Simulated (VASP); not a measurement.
# GaSe (P1) in VASP: convergence with PREC

Aim: find how far PREC must go before the results for GaSe settle, at PBE. This setting moves, with any that are tied to it; all else stays.

All numbers are computed with VASP 6.6.1; they aren't measurements. Logs are shortened: lines on timing, memory, paths and dates and some standing lists are left out, and cuts for length are marked.

## (1) The cell of the first run

The typed cell holds 8 atoms: a = 3.742 Å, b = 3.742 Å, c = 15.919 Å, α = 90.00°, β = 90.00°, γ = 120.00°.

The cell isn't the ideal one: atoms moved at random, drawn with an rms of 0.02 Å.

## (2) With PREC Low

File INCAR:

```
SYSTEM = GaSe
PREC = Low ; ENCUT = 600
EDIFF = 1E-7 ; ISMEAR = 0
SIGMA = 0.02 ; LREAL = .False.
LASPH = .True. ; NELM = 80
ALGO = Normal ; ISIF = 2
LWAVE = .False. ; LCHARG = .False.
GGA = PE
```

File KPOINTS:

```
Automatic mesh
0
Gamma
  6 6 2
  0 0 0
```

File POSCAR:

```
GaSe
1.0
    3.7420000000      0.0000000000      0.0000000000
   -1.8710000000      3.2406670610      0.0000000000
    0.0000000000      0.0000000000     15.9190000000
Se Ga
4 4
Direct
    0.6606120000      0.3306060000      0.4005610000
    0.3321840000      0.6656730000      0.9011420000
    0.6683340000      0.3349370000      0.0997330000
    0.3291200000      0.6660090000      0.6003440000
    0.6674700000      0.3316040000      0.8233950000
    0.3335050000      0.6691740000      0.3234590000
    0.6691370000      0.3275720000      0.6769690000
    0.3280040000      0.6701640000      0.1772280000
```

Potentials or basis: VASP PAW PBE potentials, release 64 (Se_GW, Ga_d_GW).

Launch:

```console
cat potpaw_PBE.64/Se_GW/POTCAR potpaw_PBE.64/Ga_d_GW/POTCAR > POTCAR
mpirun -np 1 vasp_std > vasp.out
```

OUTCAR:

```text
SYSTEM = GaSe
   PREC = Low
   ENCUT = 600
   EDIFF = 1E-7
   ISMEAR = 0
   LREAL = .False.
   LASPH = .True.
   NELM = 80
   ISIF = 2
   GGA = PE

 Found     40 irreducible k-points:

 Following reciprocal coordinates:
            Coordinates               Weight
  0.000000  0.000000  0.000000      1.000000
  0.166667  0.000000  0.000000      2.000000
  0.000000  0.166667  0.000000      2.000000
 -0.166667  0.166667  0.000000      2.000000
  0.333333  0.000000  0.000000      2.000000
  0.000000  0.333333  0.000000      2.000000
   k-points           NKPTS =     40   k-points in BZ     NKDIM =     40   number of bands    NBANDS=     45
   number of dos      NEDOS =    301   number of ions     NIONS =      8
   total plane-waves  NPLWV =  55296
   dimension x,y,z NGX =    24 NGY =   24 NGZ =   96
   dimension x,y,z NGXF=    24 NGYF=   24 NGZF=   96
   ions per type =               4   4
   NGX,Y,Z   is equivalent  to a cutoff of  10.66, 10.66, 10.03 a.u.
   NGXF,Y,Z  is equivalent  to a cutoff of  10.66, 10.66, 10.03 a.u.
 SYSTEM =  GaSe
   PREC   = low       normal or accurate (medium, high low for compatibility)
   ISTART =      0    job   : 0-new  1-cont  2-samecut
   ICHARG =      2    charge: 1-file 2-atom 10-const
   ISPIN  =      1    spin polarized calculation?
   LNONCOLLINEAR =      F non collinear calculations
   LSORBIT =      F    spin-orbit coupling
   LASPH  =      T    aspherical Exc in radial PAW
   ENCUT  =  600.0 eV  44.10 Ry    6.64 a.u.   7.47  7.47 31.79*2*pi/ulx,y,z
   NELM   =     80;   NELMIN=  2; NELMDL= -5     # of ELM steps
   EDIFF  = 0.1E-06   stopping-criterion for ELM
   LREAL  =      F    real-space projection
   EDIFFG = 0.1E-05   stopping-criterion for IOM
   NSW    =      0    number of steps for IOM
   IBRION =     -1    ionic relax: 0-MD 1-quasi-New 2-CG
   NFREE  =      0    steps in history (QN), initial steepest desc. (CG)
   ISIF   =      2    stress and relaxation
   ISYM   =      2    0-nonsym 1-usesym 2-fastsym
   POTIM  = 0.5000    time-step for ionic-motion
   TEBEG  =    0.0;   TEEND  =   0.0 temperature during run
   PSTRESS=    0.0 pullay stress
   NELECT =      76.0000    total number of electrons
   NUPDOWN=      -1.0000    fix difference up-down
   EMIN   =  10.00;   EMAX   =-10.00  energy-range for DOS
   EFERMI =   0.00;   METHOD = LEGACY
   ISMEAR =     0;   SIGMA  =   0.02  broadening in eV -4-tet -1-fermi 0-gaus
   EFERMI_NEDOS =   21; number of points for ismear=-14 and -15
   IALGO  =     38    algorithm
   IMIX   =      4    mixing-type and parameters
     AMIX     =   0.40;   BMIX     =  1.00
     AMIX_MAG =   1.60;   BMIX_MAG =  1.00
  volume/ion in A,a.u.               =      24.13       162.84
  Fermi-wavevector in a.u.,A,eV,Ry     =   1.199853  2.267393 19.587589  1.439647
  Thomas-Fermi vector in A             =   2.335705
   LORBIT       =      0    0 simple, 1 ext, 2 COOP (PROOUT), +10 PAW based schemes
   GGA     = PE    functional components
   LHFCALC =     F    Hartree Fock is set to
   AEXX    =    0.0000 exact exchange contribution
   IVDW    =     0    specifies the selected vdW correction
   LEPSILON=     F    determine dielectric tensor
   LRPA    =     F    only Hartree local field effects (RPA)
 non-spin polarized calculation
 Gauss-broadening in eV      SIGMA  =   0.02
  energy-cutoff  :      600.00
  volume of cell :      193.04
 maximum number of plane-waves:      6492
   NGX = 15   NGY = 15   NGZ = 63

 number of electron      76.0000015 magnetization

 Free energy of the ion-electron system (eV)
  ---------------------------------------------------
  ext. energy  EPLUGINS =         0.00000000
  ---------------------------------------------------
  free energy    TOTEN  =       -30.03171628 eV

  energy without entropy =      -30.03171628  energy(sigma->0) =      -30.03171628

 E-fermi :   3.4781     XC(G=0):  -9.4128

 val. band max:        3.3315782247   @ k =   0.0000   0.0000   0.0000
 cond. band min:       4.5199802871   @ k =   0.0000   0.0000   0.0000
 fundamental gap:      1.1884020625
 Fermi energy:         3.4781150303

 k-point     1 :       0.0000    0.0000    0.0000
  band No.  band energies     occupation
      1     -11.8605      2.00000
      2     -11.8569      2.00000
      3     -11.6773      2.00000
      4     -11.6771      2.00000
      5     -11.6769      2.00000
      6     -11.6760      2.00000
[... 37 lines left out ...]
     44       7.3745      0.00000
     45       7.3883      0.00000

 k-point     2 :       0.1667    0.0000    0.0000
  band No.  band energies     occupation
      1     -11.8566      2.00000
      2     -11.8532      2.00000
      3     -11.7413      2.00000
      4     -11.7341      2.00000
      5     -11.6777      2.00000
      6     -11.6764      2.00000
[... 37 lines left out ...]
     44       7.6800      0.00000
     45       7.7196      0.00000

 k-point     3 :       0.0000    0.1667    0.0000
  band No.  band energies     occupation
      1     -11.8567      2.00000
      2     -11.8532      2.00000
      3     -11.7414      2.00000
      4     -11.7344      2.00000
      5     -11.6782      2.00000
      6     -11.6765      2.00000
[... 37 lines left out ...]
     44       7.6873      0.00000
     45       7.7167      0.00000

 k-point     4 :      -0.1667    0.1667    0.0000
  band No.  band energies     occupation
      1     -11.8566      2.00000
      2     -11.8530      2.00000
      3     -11.7393      2.00000
      4     -11.7324      2.00000
      5     -11.6782      2.00000
      6     -11.6774      2.00000
[... 37 lines left out ...]
     44       7.6661      0.00000
     45       7.7387      0.00000

 k-point     5 :       0.3333    0.0000    0.0000
  band No.  band energies     occupation
      1     -11.8533      2.00000
      2     -11.8523      2.00000
      3     -11.8187      2.00000
      4     -11.8121      2.00000
      5     -11.7065      2.00000
      6     -11.6994      2.00000
[... 37 lines left out ...]
     44       7.4052      0.00000
     45       7.7453      0.00000

 k-point     6 :       0.0000    0.3333    0.0000
  band No.  band energies     occupation
      1     -11.8537      2.00000
      2     -11.8522      2.00000
      3     -11.8189      2.00000
      4     -11.8124      2.00000
      5     -11.7074      2.00000
      6     -11.6997      2.00000
[... 37 lines left out ...]
     44       7.4043      0.00000
     45       7.7152      0.00000

 [... further k-points ...]
[... 5 lines left out ...]
  --------------------------------------------------------------------------------------
  -------------------------------------------------------------------------------------
  Total        2.2839549      2.5384440      5.4145833      0.1823489      0.1763033      0.1130576
  in kB       18.9558877     21.0680422     44.9388173      1.5134212      1.4632447      0.9383320
  external PRESSURE =      28.3209157 kB  Pullay stress =       0.0000000 kB

 VOLUME and BASIS-vectors are now :
 -----------------------------------------------------------------------------
  energy-cutoff  :      600.00
  volume of cell :      193.04
      direct lattice vectors                 reciprocal lattice vectors
     3.742000000  0.000000000  0.000000000     0.267236772  0.154289222  0.000000000
    -1.871000000  3.240667061  0.000000000     0.000000000  0.308578444  0.000000000
     0.000000000  0.000000000 15.919000000     0.000000000  0.000000000  0.062818016

 POSITION                                       TOTAL-FORCE (eV/Angst)
 -----------------------------------------------------------------------------------
      1.85345      1.07138      6.37653         0.067608      0.097243     -0.238430
     -0.00244      2.15722     14.34528         0.049837     -0.014514     -0.330228
      1.87424      1.08542      1.58765        -0.150267      0.024490      0.300086
     -0.01454      2.15831      9.55688         0.181620     -0.080096      0.179729
      1.87724      1.07462     13.10763        -0.046248      0.011032      1.203727
     -0.00405      2.16857      5.14914        -0.061402     -0.078752      1.148233
      1.89102      1.06155     10.77667        -0.152795      0.058856     -1.054377
     -0.02649      2.17178      2.82129         0.111647     -0.018260     -1.208741
 -----------------------------------------------------------------------------------
    total drift:                               -0.003198     -0.007338     -0.031980

  FREE ENERGIE OF THE ION-ELECTRON SYSTEM (eV)
  ---------------------------------------------------
  free  energy   TOTEN  =       -30.0317162807 eV

  energy  without entropy=      -30.0317162807  energy(sigma->0) =      -30.03171628
```

OSZICAR:

```text
N       E                     dE             d eps       ncg     rms          rms(c)
DAV:   1     0.939009205133E+03    0.93901E+03   -0.39475E+04  3605   0.241E+03
DAV:   2     0.128285833934E+03   -0.81072E+03   -0.79529E+03  3893   0.623E+02
DAV:   3    -0.174960460944E+02   -0.14578E+03   -0.14038E+03  4649   0.299E+02
DAV:   4    -0.301251926239E+02   -0.12629E+02   -0.12543E+02  5520   0.867E+01
DAV:   5    -0.305376370676E+02   -0.41244E+00   -0.41164E+00  5595   0.164E+01    0.672E+00
DAV:   6    -0.301016272988E+02    0.43601E+00   -0.91498E-01  5553   0.176E+01    0.379E+00
DAV:   7    -0.300279018912E+02    0.73725E-01   -0.60857E-01  4961   0.409E+00    0.103E+00
DAV:   8    -0.300318841484E+02   -0.39823E-02   -0.49521E-02  5267   0.254E+00    0.268E-01
DAV:   9    -0.300313205683E+02    0.56358E-03   -0.12627E-02  4905   0.161E+00    0.763E-02
DAV:  10    -0.300315845603E+02   -0.26399E-03   -0.18041E-03  4934   0.113E+00    0.342E-02
DAV:  11    -0.300316762066E+02   -0.91646E-04   -0.31339E-04  5716   0.377E-01    0.184E-02
DAV:  12    -0.300317063724E+02   -0.30166E-04   -0.65876E-05  5753   0.178E-01    0.868E-03
DAV:  13    -0.300317149367E+02   -0.85643E-05   -0.20728E-05  5032   0.844E-02    0.365E-03
DAV:  14    -0.300317161119E+02   -0.11752E-05   -0.21990E-06  4804   0.617E-02    0.168E-03
DAV:  15    -0.300317162687E+02   -0.15680E-06   -0.13055E-06  4587   0.268E-02    0.548E-04
DAV:  16    -0.300317162807E+02   -0.12067E-07   -0.76681E-08  2521   0.103E-02
   1 F= -.30031716E+02 E0= -.30031716E+02  d E =-.760450E-27
```

Wall time 3.7 min (1 thread of Intel Xeon Platinum 8488C (Sapphire Rapids), shared host); peak memory 0.39 GiB.

What came out:

```
Free energy            : -30.0317 eV
Pressure               : 2.8 GPa
Largest force          : 1.214 eV/Å
Band gap on the k mesh : 1.19 eV, direct
```

## (3) With PREC Medium

INCAR, as its differences from that of step 2:

```diff
@@ -1,3 +1,3 @@
 SYSTEM = GaSe
-PREC = Low ; ENCUT = 600
+PREC = Medium ; ENCUT = 600
 EDIFF = 1E-7 ; ISMEAR = 0
```

KPOINTS is that of step 2.

POSCAR is that of step 2.

Potentials or basis: VASP PAW PBE potentials, release 64 (Se_GW, Ga_d_GW).

Launch:

```console
cat potpaw_PBE.64/Se_GW/POTCAR potpaw_PBE.64/Ga_d_GW/POTCAR > POTCAR
mpirun -np 1 vasp_std > vasp.out
```

It took 3.9 min on 1 thread of Intel Xeon Platinum 8488C (Sapphire Rapids), shared host; peak memory 0.39 GiB.

What came out:

```yaml
Free_energy: -30.0070 eV
Pressure: 2.7 GPa
Largest_force: 1.257 eV/Å
Band_gap_on_the_k_mesh: 1.19 eV, direct
```

## (4) With PREC Single

INCAR, as its differences from that of step 3:

```diff
@@ -1,3 +1,3 @@
 SYSTEM = GaSe
-PREC = Medium ; ENCUT = 600
+PREC = Single ; ENCUT = 600
 EDIFF = 1E-7 ; ISMEAR = 0
```

KPOINTS is that of step 3.

POSCAR is that of step 3.

Launch:

```console
cat potpaw_PBE.64/Se_GW/POTCAR potpaw_PBE.64/Ga_d_GW/POTCAR > POTCAR
mpirun -np 1 vasp_std > vasp.out
```

Run time: 7 min. Hardware: 1 thread of Intel Xeon Platinum 8488C (Sapphire Rapids), shared host; peak memory 0.4 GiB.

Results:

| Quantity | Value |
| --- | --- |
| Free energy | -30.0055 eV |
| Pressure | 2.7 GPa |
| Largest force | 1.259 eV/Å |
| Band gap on the k mesh | 1.19 eV, direct |

## (5) With PREC Normal

INCAR, as its differences from that of step 4:

```diff
@@ -1,3 +1,3 @@
 SYSTEM = GaSe
-PREC = Single ; ENCUT = 600
+PREC = Normal ; ENCUT = 600
 EDIFF = 1E-7 ; ISMEAR = 0
```

KPOINTS is that of step 4.

POSCAR is that of step 4.

Launch:

```console
cat potpaw_PBE.64/Se_GW/POTCAR potpaw_PBE.64/Ga_d_GW/POTCAR > POTCAR
mpirun -np 1 vasp_std > vasp.out
```

Run time: 4.6 min. Hardware: 1 thread of Intel Xeon Platinum 8488C (Sapphire Rapids), shared host; peak memory 0.45 GiB.

What came out:

```
Free energy            : -30.0067 eV
Pressure               : 2.7 GPa
Largest force          : 1.262 eV/Å
Band gap on the k mesh : 1.19 eV, direct
```

## (6) With PREC High

INCAR, as its differences from that of step 5:

```diff
@@ -1,3 +1,3 @@
 SYSTEM = GaSe
-PREC = Normal ; ENCUT = 600
+PREC = High ; ENCUT = 600
 EDIFF = 1E-7 ; ISMEAR = 0
```

KPOINTS is that of step 5.

POSCAR is that of step 5.

Potentials or basis: VASP PAW PBE potentials, release 64 (Se_GW, Ga_d_GW).

Launch:

```console
cat potpaw_PBE.64/Se_GW/POTCAR potpaw_PBE.64/Ga_d_GW/POTCAR > POTCAR
mpirun -np 1 vasp_std > vasp.out
```

Wall time 6.8 min (1 thread of Intel Xeon Platinum 8488C (Sapphire Rapids), shared host); peak memory 0.42 GiB.

What came out:

* Free energy: -30.0073 eV
* Pressure: 2.7 GPa
* Largest force: 1.269 eV/Å
* Band gap on the k mesh: 1.19 eV, direct

## (7) With PREC Accurate

INCAR, as its differences from that of step 6:

```diff
@@ -1,3 +1,3 @@
 SYSTEM = GaSe
-PREC = High ; ENCUT = 600
+PREC = Accurate ; ENCUT = 600
 EDIFF = 1E-7 ; ISMEAR = 0
```

KPOINTS is that of step 6.

POSCAR is that of step 6.

Launch:

```console
cat potpaw_PBE.64/Se_GW/POTCAR potpaw_PBE.64/Ga_d_GW/POTCAR > POTCAR
mpirun -np 1 vasp_std > vasp.out
```

Run time: 7 min. Hardware: 1 thread of Intel Xeon Platinum 8488C (Sapphire Rapids), shared host; peak memory 0.55 GiB.

Results (log left out):

```yaml
Free_energy: -30.0065 eV
Pressure: 2.7 GPa
Largest_force: 1.262 eV/Å
Band_gap_on_the_k_mesh: 1.19 eV, direct
```

## (8) Result

```csv
PREC,"energy less the tightest run, at zero smearing (meV/atom)",pressure (GPa),largest force (eV/Å),SCF cycles,CPU time (s),peak memory (GiB)
Low,-3.15,2.83,1.214,16,220,0.39
Medium,-0.06,2.73,1.257,16,230,0.39
Single,0.13,2.72,1.259,16,420,0.4
Normal,-0.03,2.70,1.262,16,280,0.45
High,-0.10,2.71,1.269,16,410,0.42
Accurate,0.00,2.70,1.262,16,420,0.55
```

Against the tightest run, the energy stays within 1 meV/atom from Medium on; the pressure stays within 0.1 GPa from Medium on. Not settled before the last step: the largest force (to 0.005 eV/Å). The tightest run that finished is the yardstick and may itself not be fully converged.
